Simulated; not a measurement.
BaPtSi3

**What was measured.** A printed reference work, monograph reports, for a bulk crystal of BaPtSi3: lattice constant a 4.4009 Å; lattice constant c 10.013 Å.

The results are compared with them further down.

The computed numbers are results of PBE, scalar-relativistic (no spin polarisation) in a plane-wave PAW code at 420 eV, Γ-centred 10×10×10 mesh, 0.05 eV Gaussian smearing; PAW files: the program's generated set soft_2.

Space group I4mm (No. 107). a = 4.440 Å, b = 4.440 Å, c = 10.086 Å, α = 90.00°, β = 90.00°, γ = 90.00°
```csv
atom,site,symmetry,x,y,z
Ba,2a,4mm,0.5000,0.5000,0.1012
Pt,2a,4mm,0.0000,0.0000,0.2493
Si,2a,4mm,0.5000,0.5000,0.4940
Si,4b,2mm.,0.5000,0.0000,0.3571
```

The chain of runs began from a structure of the Materials Project database, expanded in volume; all values here are this work's own. Such entries can be computed or ordered models and not known phases.

The cell above was scaled in volume, and shape and atoms were relaxed at each volume within its symmetry. Energies are counted from the cell above.

Cell and atoms are those of this level's equilibrium.

| V (Å³/atom) | ΔE (meV/atom) | P from the stress (GPa) |
| --- | --- | --- |
| 18.794 | 19.00 | 5.87 |
| 19.092 | 9.75 | 4.08 |
| 19.490 | 2.35 | 1.92 |
| 19.888 | 0.00 | 0.01 |
| 20.285 | 2.15 | -1.71 |
| 20.683 | 8.29 | -3.22 |
| 21.280 | 23.95 | -5.13 |
| 21.876 | 45.97 | -6.60 |

Q: Do the energies and the pressures agree? Compare −ΔE/ΔV between neighbouring points (1 meV/Å³ = 0.1602 GPa) with the mean of their pressures.

A: 
```csv
interval (Å³/atom),−ΔE/ΔV (GPa),mean P (GPa)
18.79 to 19.09,5.0,5.0
19.09 to 19.49,3.0,3.0
19.49 to 19.89,0.9,1.0
19.89 to 20.29,-0.9,-0.9
20.29 to 20.68,-2.5,-2.5
20.68 to 21.28,-4.2,-4.2
21.28 to 21.88,-5.9,-5.9
```
They differ by 0.05 GPa at most.

Q: What do the two routes give for V0, B0 and B0′?

A: A third-order Birch–Murnaghan fit of the energies: V0 = 19.89 Å³/atom, B0 = 90 GPa, B0′ = 5.3. A polynomial of P in ln V, with B = −dP/d ln V at P = 0: V0 = 19.89 Å³/atom, B0 = 91 GPa, B0′ = 5.0.

B0·V0 = 90.3 GPa × 19.89 Å³ = 11.20 eV/atom sets the scale: near the minimum ΔE ≈ ½ B0 V0 x², with x = V/V0 − 1, and a pressure of 0.9 GPa squeezes the volume by about 1 %. At the ends of the curve: x = −5.5 % predicts 16.9 meV/atom and the run gives 19.0; x = +10.0 % predicts 56.1 meV/atom and the run gives 46.0. The lopsidedness is anharmonic: atoms resist being pushed together more than being pulled apart.

**Against experiment.** Measured lattice constant a of BaPtSi3: 4.4009 Å (a printed reference work, monograph). This calculation gives 4.440 Å (+0.9 %). Measured lattice constant c of BaPtSi3: 10.013 Å (a printed reference work, monograph). This calculation gives 10.086 Å (+0.7 %). The calculation is for a static lattice, without zero-point motion or thermal expansion.

No spin–orbit coupling, a notable omission for heavy elements. The run is a metal.

Wall-clock times with 5 atoms in the input, where recorded: PBE fixed-volume relaxation (7 runs), 32 to 47 s each; PBE single point, 64 s. They ran on 4 threads of Arm Neoverse V1. Launch command: `dft run input.yaml --threads 4 --pin off --max-ram 7168MiB --backend cpu --events-out ev --progress --plain --runs-dir out`. Each time covers all that its run computed. The hosts were shared with other jobs. The program was a development build.
